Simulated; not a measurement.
# ZnSe (Stilleite) (F-43m): further runs

One crystal, ZnSe (Stilleite), is run at these levels: RPBE, revPBE; tasks: band structure, single point, equation of state.

Everything below comes from runs of the program. Logs are shortened: lines on timing, memory, paths and dates and some standing lists are left out, and cuts for length are marked.

**What was measured.**

From “Alloy Disordering Effects on the Thermal Conductivity and Energy Gap Temperature Dependence of Cd1−xZnxSe Ternary Crystals Grown by the Bridgman Method”, 2023, pmc:10253836, for a bulk crystal of ZnSe at 300 K: band gap 2.695 ± 0.003 eV (an exciton energy, a little under the gap).

The runs below are set against these values where they give the same quantity.

## (1) Starting point

It takes space group F-43m (No. 216, cubic). The conventional cell has a = 5.668 Å, b = 5.668 Å, c = 5.668 Å, α = 90.00°, β = 90.00°, γ = 90.00°. Se (site symmetry -43m) has 4 Zn at 2.45 Å as nearest neighbours. Around Zn (site symmetry -43m) lie 4 Se at 2.45 Å.

## (2) Band structure, RPBE

File input.yaml:

```yaml
crystal:
  lattice:
    - [0.0, 2.8338, 2.8338]
    - [2.8338, 0.0, 2.8338]
    - [2.8338, 2.8338, 0.0]
  atoms:
    - { symbol: Se, position: [0.75, 0.75, 0.75] }
    - { symbol: Zn, position: [0.0, 0.0, 0.0] }
hamiltonian:
  xc: rpbe
  pseudopotentials: { kind: paw }
kpoints:
  mp_grid: { grid: [8, 8, 8] }
  band_path:
    path:
      - [[0.0, 0.0, 0.0], [0.5, 0.0, 0.5], [0.5, 0.25, 0.75], [0.375, 0.375, 0.75], [0.0, 0.0, 0.0], [0.5, 0.5, 0.5], [0.625, 0.25, 0.625], [0.5, 0.25, 0.75], [0.5, 0.5, 0.5], [0.375, 0.375, 0.75]]
      - [[0.625, 0.25, 0.625], [0.5, 0.0, 0.5]]
    npoints: 14
scf:
  occupations: { method: fermi_dirac, width: 0.05 }
  n_extra_bands: 6
output:
  forces: true
  stress: true
  eigenvalues: true
  fatbands: false
```

Potentials or basis: built-in PAW.

The run is started by

```
$ dft run input.yaml --threads 2 --pin off --max-ram 5120MiB --backend cpu --events-out ev --progress --plain --runs-dir out
```

Log:

```text
Warning: RAYON_NUM_THREADS=2 ignored (pool sized by the plan → 2); use --threads N
scf.n_extra_bands = 6 over 14 filled bands (N_el = 28.0): the run solves 20 bands
Engine: dft, x86_64-unknown-linux-gnu
Pseudopotentials: kind: paw
Pseudopotential: Se, paw, valence charge 16, recommended cutoff 420 eV (normal), Se.paw
Pseudopotential: Zn, paw, valence charge 12, recommended cutoff 420 eV (normal), Zn.paw
Functional definition: RPBE
  parameter kappa = 0.804
  parameter beta = 0.06672455060314922
  exchange = rpbe_x(kappa = kappa, mu = beta*pi^2/3)
  correlation = pbe_c(beta = beta)
Crystal: 2 atoms, lattice volume = 45.513 Å³
Basis set: ecut = 420 eV, 893 PW (Γ), exchange–correlation on 54×54×54 points (8 copies of the dense FFT grid, shifted against one another)
Bands: 20, of which v1, the nominal top of the filled ones, is band 14 counted from 1 (13 counted from 0)
Symmetry: 24 space group operations
Space group: F-43m (ITA 216), of the structure as read, at distance tolerance 3.6e-5 Å
k-points: 29 of 512 (time reversal used)
Non-local potential: Se, projectors of the file, l = 0: 2, l = 1: 2, l = 2: 3, l = 3: 1
Non-local potential: Zn, projectors of the file, l = 0: 2, l = 1: 2, l = 2: 3, l = 3: 1
PAW form: soft (Blöchl's): semilocal exchange-correlation on the pseudo side does not see the compensation charge
PAW frozen core: Se, regenerated for the run's functional, and the local potential with it (the file was generated under x = pbe(κ = 0.804, μ = 0.2195149727645171), c = pbe(β = 0.06672455060314922))
PAW frozen core: Zn, regenerated for the run's functional, and the local potential with it (the file was generated under x = pbe(κ = 0.804, μ = 0.2195149727645171), c = pbe(β = 0.06672455060314922))
PAW one-centre angular grid: Se, 590 points (default); XC on 64 Gauss nodes
PAW one-centre angular grid: Zn, 590 points (default); XC on 64 Gauss nodes
Initial density: superposition of atomic densities (neutral atoms: chi_scale 0, normalization atom), corrected by the library's trained network
Initial wavefunctions: pseudopotential atomic-orbital guess
Functional: x = rpbe, c = pbe(β = 0.06672455060314922)
SCF iter   1: F=—  HF=-8800.985302 eV  |F-HF|=—  |Δ(HF+E_count)|=         —  Δρ=3.35e-3  dr2=2.35e-3  ethr=1.77e-3  ⟨swp⟩=5.6  Hψ=2840  notcnv=0  defer=1
preconditioner: auto → none  [insulator: Δε(μ)=1.454 eV  Ē_g=13.715 eV  σ=0.050 eV  W_gap=1.00  n_scr=14 (ndim 8)  ℏωp=23.4 eV  f_vac=0.121  D(μ)=0.00/eV (n_scr^D=0)  ε∞_Penn≈3.9]
SCF iter   2: F=—  HF=-8800.984910 eV  |F-HF|=—  |Δ(HF+E_count)|=   3.92e-4  Δρ=1.55e-3  dr2=7.43e-4  ethr=8.39e-6  ⟨swp⟩=2.7  Hψ=1309  notcnv=0  defer=39
SCF iter   3: F=—  HF=-8800.984574 eV  |F-HF|=—  |Δ(HF+E_count)|=   3.36e-4  Δρ=6.75e-4  dr2=9.62e-5  ethr=2.65e-6  ⟨swp⟩=2.0  Hψ=768  notcnv=0  defer=39
SCF iter   4: F=—  HF=-8800.984630 eV  |F-HF|=—  |Δ(HF+E_count)|=   5.59e-5  Δρ=1.69e-4  dr2=1.37e-5  ethr=3.44e-7  ⟨swp⟩=2.9  Hψ=930  notcnv=0  defer=39
SCF iter   5: F=—  HF=-8800.984633 eV  |F-HF|=—  |Δ(HF+E_count)|=   3.00e-6  Δρ=3.82e-5  dr2=7.32e-7  ethr=4.90e-8  ⟨swp⟩=2.9  Hψ=936  notcnv=0  defer=39
SCF iter   6: F=-8800.984633 eV  HF=-8800.984633 eV  |F-HF|=2.49e-8  |Δ(HF+E_count)|=   7.87e-8  Δρ=9.54e-6  dr2=2.77e-8  ethr=3.57e-10  ⟨swp⟩=8.1  Hψ=2921  notcnv=0
SCF 1 converged in 6 iterations: F = -8800.984633 eV  dr2 = 2.77e-8
NSCF: frozen V_eff on 142 k-points
SCF converged after 6 iterations
Free energy (F): -8800.984633 eV
Harris-Foulkes:  -8800.984633 eV  (|F-HF|=2.49e-8)
Internal energy: -8800.984633 eV  (E = F + TS)
E sigma→0 (E₀):  -8800.984633 eV
Fermi energy:    7.655730 eV
--- Per-component energies (eV) ---
  E_band       = -376.989712
  E_kinetic    = 250.000787
  E_local      = -4390.257267  (includes V_loc(G=0)·N_el)
  E_nonlocal   = 16.673068
  E_hartree    = 2036.026055
  E_xc         = -242.077471
  E_vxc        = -149.748163  (∫ρ·V_xc dr)
  E_paw        = -3750.057481  (= ΣΔE_a)
  E_vpaw       = -175.717589  (= ΣTr[D̂ρ^β])
  E_aug_tail   = -0.000885  (compensation charges beyond the density's cutoff)
  E_ewald      = -2720.942845
  E_core_change = -0.348594  (= ΣΔE_core)
  E_smearing   = -0.000000  (= −TS)
  E_closure    = -0.000000  (closes the sum)
  Σ components = -8800.984633   (vs F -8800.984633, Δ=0.00e0)
--- Forces (eV/Å), atoms counted from 1 ---
  atom   1  Se     0.00000000    -0.00000000    -0.00000000
  atom   2  Zn    -0.00000000     0.00000000    -0.00000000
  max |Σ_I F_I| component: 1.76e-16 eV/Å
--- Stress (GPa, compression-positive) ---
        4.352791      -0.000000      -0.000000
       -0.000000       4.352791       0.000000
       -0.000000       0.000000       4.352791
  P = ⅓ Tr σ = 4.3528 GPa (43.528 kbar)
--- Band table (eV; the first three rows and the last of 29) ---
  k-point 0: bands = ["-39.8966", "-39.8966", "-39.8966", "-39.8922", "-39.8922", "-6.3271", "0.3911", "0.3911", "0.3911", "0.7653", "0.7653", "6.8940", "6.8940", "6.8940", "8.3481", "12.7622", "12.7622", "12.7622", "17.0674", "18.3778"]
  k-point 1: bands = ["-39.8966", "-39.8966", "-39.8966", "-39.8922", "-39.8922", "-6.2269", "0.3989", "0.4069", "0.4069", "0.7639", "0.7639", "5.6181", "6.7434", "6.7434", "9.2943", "12.7315", "13.0150", "13.0150", "17.6292", "17.6292"]
  k-point 2: bands = ["-39.8966", "-39.8965", "-39.8965", "-39.8922", "-39.8922", "-5.9669", "0.4420", "0.4420", "0.4564", "0.7655", "0.7655", "3.8963", "6.4208", "6.4208", "9.7634", "13.3945", "13.3945", "13.5852", "17.4011", "17.4011"]
  k-point 28: bands = ["-39.8965", "-39.8965", "-39.8962", "-39.8922", "-39.8921", "-5.2704", "0.5106", "0.6009", "0.7323", "0.7356", "1.0651", "2.2508", "4.1658", "4.2656", "12.5016", "12.5040", "13.9682", "14.7394", "18.7282", "20.7426"]
```

bands.tsv:

```text
# k_distance	band_0	band_1	band_2	band_3	band_4	band_5	band_6	band_7	band_8	band_9	band_10	band_11	band_12	band_13	band_14	band_15	band_16	band_17	band_18	band_19
# fermi_ev = 7.655730
[... 158 lines left out ...]
7.060424	-47.552482	-47.551959	-47.551957	-47.547984	-47.547719	-12.930927	-7.225455	-7.011229	-7.010052	-6.842857	-6.705859	-5.467412	-2.967761	-2.923160	2.411328	2.843263	10.029241	10.502733	10.590140	13.143050
7.088421	-47.552485	-47.551957	-47.551956	-47.547985	-47.547718	-12.931010	-7.227079	-7.010496	-7.010214	-6.842330	-6.708240	-5.468361	-2.940835	-2.929553	2.384240	2.813903	10.109677	10.562812	10.587577	13.168097
7.116417	-47.552485	-47.551956	-47.551956	-47.547985	-47.547717	-12.931027	-7.227627	-7.010252	-7.010252	-6.842146	-6.709029	-5.468678	-2.931687	-2.931687	2.374651	2.804559	10.139771	10.583494	10.583494	13.174503
```

It took 14 s on 2 threads of Intel Xeon at 2.50GHz (Skylake/Cascade Lake), shared host; peak memory 0.35 GiB.

What came out:

```
Free energy             : -8800.9846 eV
Pressure                : 4.4 GPa
Band gap on the k mesh  : 1.45 eV, direct
Band gap along the path : 1.45 eV, direct
```

Levels at the corners of the path, in eV from the valence-band top:
```tsv
point	band 11	band 12	band 13	band 14	band 15	band 16	band 17	band 18
Γ	-6.13	0.00	0.00	0.00	1.45	5.87	5.87	5.87
X	-5.95	-4.71	-2.17	-2.17	3.14	3.57	10.90	11.35
W	-5.83	-4.64	-2.73	-2.63	5.61	5.61	7.07	7.85
K	-5.86	-4.67	-3.05	-1.78	3.71	5.69	9.18	9.34
Γ	-6.13	0.00	0.00	0.00	1.45	5.87	5.87	5.87
L	-5.97	-5.18	-0.86	-0.86	2.67	6.45	6.45	8.77
U	-5.86	-4.67	-3.05	-1.78	3.71	5.69	9.18	9.34
W	-5.83	-4.64	-2.73	-2.63	5.61	5.61	7.07	7.85
L	-5.97	-5.18	-0.86	-0.86	2.67	6.45	6.45	8.77
K	-5.86	-4.67	-3.05	-1.78	3.71	5.69	9.18	9.34
U	-5.86	-4.67	-3.05	-1.78	3.71	5.69	9.18	9.34
X	-5.95	-4.71	-2.17	-2.17	3.14	3.57	10.90	11.35
```

Caveat: the PAW data sets come from PBE, with cores solved anew for the run's functional, which leaves a small shift of forces and pressure.

## (3) Single point, revPBE, 21.39 Å³/atom (volume scaled by 0.94)

File input.yaml:

```yaml
crystal:
  lattice:
    - [0.0, 2.7759511149, 2.7759511149]
    - [2.7759511149, 0.0, 2.7759511149]
    - [2.7759511149, 2.7759511149, 0.0]
  atoms:
    - { symbol: Se, position: [0.75, 0.75, 0.75] }
    - { symbol: Zn, position: [0.0, 0.0, 0.0] }
hamiltonian:
  xc: revpbe
  pseudopotentials: { kind: paw }
kpoints:
  mp_grid: { grid: [8, 8, 8] }
scf:
  occupations: { method: fermi_dirac, width: 0.05 }
output:
  forces: true
  stress: true
  eigenvalues: true
```

Potentials or basis: built-in PAW.

The run is started by

```
$ dft run input.yaml --threads 2 --pin off --max-ram 5120MiB --backend cpu --events-out ev --progress --plain --runs-dir out
```

It took 4.7 s on 2 threads of Intel Xeon at 2.50GHz (Skylake/Cascade Lake), shared host; peak memory 0.35 GiB.

Results (log left out):

* Free energy: -8797.5898 eV
* Pressure: 8.6 GPa
* Band gap on the k mesh: 1.66 eV, direct

Caveat: the PAW data sets come from PBE, with cores solved anew for the run's functional, which leaves a small shift of forces and pressure.

## (4) Single point, revPBE, 21.85 Å³/atom (volume scaled by 0.96)

input.yaml: that of step 3 with these lines changed.

```diff
@@ -2,5 +2,5 @@
   lattice:
-    - [0.0, 2.7759511149, 2.7759511149]
-    - [2.7759511149, 0.0, 2.7759511149]
-    - [2.7759511149, 2.7759511149, 0.0]
+    - [0.0, 2.7955007105, 2.7955007105]
+    - [2.7955007105, 0.0, 2.7955007105]
+    - [2.7955007105, 2.7955007105, 0.0]
   atoms:
@@ -19 +19,5 @@
   eigenvalues: true
+  write_density: true
+  write_potential: true
+  elf: true
+  volumetric_format: npy
```

The run is started by

```
$ dft run input.yaml --threads 2 --pin off --max-ram 5120MiB --backend cpu --events-out ev --progress --plain --runs-dir out
```

Wall time 6.7 s (2 threads of Intel Xeon at 2.50GHz (Skylake/Cascade Lake), shared host); peak memory 0.36 GiB.

The run converged. Its results:

```yaml
Free_energy: -8797.6333 eV
Pressure: 6.8 GPa
Band_gap_on_the_k_mesh: 1.57 eV, direct
```

Caveat: the PAW data sets come from PBE, with cores solved anew for the run's functional, which leaves a small shift of forces and pressure.

## (5) Single point, revPBE, 22.30 Å³/atom (volume scaled by 0.98)

File input.yaml:

```yaml
crystal:
  lattice:
    - [0.0, 2.814780635, 2.814780635]
    - [2.814780635, 0.0, 2.814780635]
    - [2.814780635, 2.814780635, 0.0]
  atoms:
    - { symbol: Se, position: [0.75, 0.75, 0.75] }
    - { symbol: Zn, position: [0.0, 0.0, 0.0] }
hamiltonian:
  xc: revpbe
  pseudopotentials: { kind: paw }
kpoints:
  mp_grid: { grid: [8, 8, 8] }
scf:
  occupations: { method: fermi_dirac, width: 0.05 }
output:
  forces: true
  stress: true
  eigenvalues: true
```

The run is started by

```
$ dft run input.yaml --threads 2 --pin off --max-ram 5120MiB --backend cpu --events-out ev --progress --plain --runs-dir out
```

Wall time 5.9 s (2 threads of Intel Xeon at 2.50GHz (Skylake/Cascade Lake), shared host); peak memory 0.35 GiB.

Results (log left out):

```yaml
Free_energy: -8797.6671 eV
Pressure: 5.2 GPa
Band_gap_on_the_k_mesh: 1.49 eV, direct
```

Caveat: the PAW data sets come from PBE, with cores solved anew for the run's functional, which leaves a small shift of forces and pressure.

## (6) Single point, revPBE, 22.76 Å³/atom

input.yaml: that of step 5 with these lines changed.

```diff
@@ -2,5 +2,5 @@
   lattice:
-    - [0.0, 2.814780635, 2.814780635]
-    - [2.814780635, 0.0, 2.814780635]
-    - [2.814780635, 2.814780635, 0.0]
+    - [0.0, 2.8338, 2.8338]
+    - [2.8338, 0.0, 2.8338]
+    - [2.8338, 2.8338, 0.0]
   atoms:
@@ -19 +19,5 @@
   eigenvalues: true
+  write_density: true
+  write_potential: true
+  elf: true
+  volumetric_format: npy
```

Potentials or basis: built-in PAW.

The run is started by

```
$ dft run input.yaml --threads 2 --pin off --max-ram 5120MiB --backend cpu --events-out ev --progress --plain --runs-dir out
```

It took 9.2 s on 2 threads of Intel Xeon at 2.50GHz (Skylake/Cascade Lake), shared host; peak memory 0.36 GiB.

The run converged. Its results:

| Property | Result |
| --- | --- |
| Free energy | -8797.6924 eV |
| Pressure | 3.7 GPa |
| Band gap on the k mesh | 1.41 eV, direct |

Caveat: the PAW data sets come from PBE, with cores solved anew for the run's functional, which leaves a small shift of forces and pressure.

## (7) Single point, revPBE, 23.21 Å³/atom (volume scaled by 1.02)

input.yaml: that of step 6 with these lines changed.

```diff
@@ -2,5 +2,5 @@
   lattice:
-    - [0.0, 2.8338, 2.8338]
-    - [2.8338, 0.0, 2.8338]
-    - [2.8338, 2.8338, 0.0]
+    - [0.0, 2.8525674344, 2.8525674344]
+    - [2.8525674344, 0.0, 2.8525674344]
+    - [2.8525674344, 2.8525674344, 0.0]
   atoms:
```

The run is started by

```
$ dft run input.yaml --threads 2 --pin off --max-ram 5120MiB --backend cpu --events-out ev --progress --plain --runs-dir out
```

Wall time 8.8 s (2 threads of Intel Xeon at 2.50GHz (Skylake/Cascade Lake), shared host); peak memory 0.36 GiB.

It converged, with:

| Quantity | Value |
| --- | --- |
| Free energy | -8797.7099 eV |
| Pressure | 2.4 GPa |
| Band gap on the k mesh | 1.33 eV, direct |

Caveat: the PAW data sets come from PBE, with cores solved anew for the run's functional, which leaves a small shift of forces and pressure.

## (8) Single point, revPBE, 23.67 Å³/atom (volume scaled by 1.04)

File input.yaml:

```yaml
crystal:
  lattice:
    - [0.0, 2.8710911185, 2.8710911185]
    - [2.8710911185, 0.0, 2.8710911185]
    - [2.8710911185, 2.8710911185, 0.0]
  atoms:
    - { symbol: Se, position: [0.75, 0.75, 0.75] }
    - { symbol: Zn, position: [0.0, 0.0, 0.0] }
hamiltonian:
  xc: revpbe
  pseudopotentials: { kind: paw }
kpoints:
  mp_grid: { grid: [8, 8, 8] }
scf:
  occupations: { method: fermi_dirac, width: 0.05 }
output:
  forces: true
  stress: true
  eigenvalues: true
```

The run is started by

```
$ dft run input.yaml --threads 2 --pin off --max-ram 5120MiB --backend cpu --events-out ev --progress --plain --runs-dir out
```

Wall time 5.7 s (2 threads of Intel Xeon at 2.50GHz (Skylake/Cascade Lake), shared host); peak memory 0.35 GiB.

The run converged. Its results:

```yaml
Free_energy: -8797.7204 eV
Pressure: 1.3 GPa
Band_gap_on_the_k_mesh: 1.26 eV, direct
```

Caveat: the PAW data sets come from PBE, with cores solved anew for the run's functional, which leaves a small shift of forces and pressure.

## (9) Single point, revPBE, 24.12 Å³/atom (volume scaled by 1.06)

input.yaml: that of step 8 with these lines changed.

```diff
@@ -2,5 +2,5 @@
   lattice:
-    - [0.0, 2.8710911185, 2.8710911185]
-    - [2.8710911185, 0.0, 2.8710911185]
-    - [2.8710911185, 2.8710911185, 0.0]
+    - [0.0, 2.8893788162, 2.8893788162]
+    - [2.8893788162, 0.0, 2.8893788162]
+    - [2.8893788162, 2.8893788162, 0.0]
   atoms:
```

Potentials or basis: built-in PAW.

The run is started by

```
$ dft run input.yaml --threads 2 --pin off --max-ram 5120MiB --backend cpu --events-out ev --progress --plain --runs-dir out
```

Run time: 5.5 s. Hardware: 2 threads of Intel Xeon at 2.50GHz (Skylake/Cascade Lake), shared host; peak memory 0.36 GiB.

The run converged. Its results:

```yaml
Free_energy: -8797.7246 eV
Pressure: 0.2 GPa
Band_gap_on_the_k_mesh: 1.18 eV, direct
```

Caveat: the PAW data sets come from PBE, with cores solved anew for the run's functional, which leaves a small shift of forces and pressure.

## (10) Equation of state, revPBE

This step only gathers the single runs of the series.

Results:

```
Equilibrium volume : 24.22 Å³/atom (rough: see the caveat)
Bulk modulus       : 52 GPa (rough)
```

Energy against volume, from the lowest point:
| volume (Å³/atom) | energy (meV/atom) |
| --- | --- |
| 21.391 | 67.43 |
| 21.846 | 45.68 |
| 22.301 | 28.74 |
| 22.757 | 16.10 |
| 23.212 | 7.35 |
| 23.667 | 2.10 |
| 24.122 | 0.00 |

Caveat: the potentials were made for another functional, which shifts forces and pressure; the minimum lies near or beyond the end of the volumes run.

## (11) Comparison with measurements

Step 2. Against the measured gap of ZnSe, 2.695 eV (an exciton energy, a little under the gap; 300 K; “Alloy Disordering Effects on the Thermal Conductivity and Energy Gap Temperature Dependence of Cd1−xZnxSe Ternary Crystals Grown by the Bridgman Method”, 2023, pmc:10253836), the calculated 1.45 eV is off by -1.24 eV. Spin-orbit coupling on Se is left out. The value is that of RPBE, without temperature or zero-point motion. Semilocal functionals fall short of measured gaps as a rule.
